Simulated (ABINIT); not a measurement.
LiBr:

```
Br Li
1.0
     0.00000    2.75065    2.75065
     2.75065    0.00000    2.75065
     2.75065    2.75065    0.00000
Br Li
1 1
Direct
  0.50000 0.50000 0.50000
  0.00000 0.00000 0.00000
```

- Program: ABINIT 10.8.3 (patched build)
- Task: relaxation of cell and atoms
- Functional: LDA
- Potentials or basis: PseudoDojo NC SR LDA v0.4.1 standard
- Cutoff: 1007 eV
- k mesh: 6 × 6 × 6
- Occupations: fermi-dirac, width 0.05 eV
- Spin: no spin polarisation

At the start: pressure -2.8 GPa; volume 20.81 Å³/atom.

How do energy, volume and symmetry change on relaxing?

Over 5 steps the energy falls by 20.1 meV/atom and the volume is 18.72 Å³/atom (-10.1 %); space group Fm-3m (No. 225, to 0.05 Å).

Step by step:
| step | energy change (eV) | largest force (eV/Å) | pressure (GPa) | volume (Å³) |
| --- | --- | --- | --- | --- |
| 1 | 0.0000 | 0.0000 | -2.79 | 41.62 |
| 2 | -0.0060 | 0.0000 | -2.62 | 41.27 |
| 3 | -0.0390 | 0.0000 | 0.60 | 36.79 |
| 4 | -0.0402 | 0.0000 | -0.08 | 37.53 |
| 5 | -0.0402 | 0.0000 | 0.00 | 37.44 |

Final structure:
```
Br Li
1.0
     0.00000    2.65517    2.65517
     2.65517    0.00000    2.65517
     2.65517    2.65517    0.00000
Br Li
1 1
Direct
  0.50000 0.50000 0.50000
  0.00000 0.00000 0.00000
```

Caveat: the volume moved by -10 % from the deposited cell, more than functionals usually miss.

Run time: the LDA cell relaxation behind this (2 atoms in its input) took 68 s on one thread of Arm Neoverse V1. Launch command: `abinit run.abi > log 2>&1`. The host was shared with other jobs.
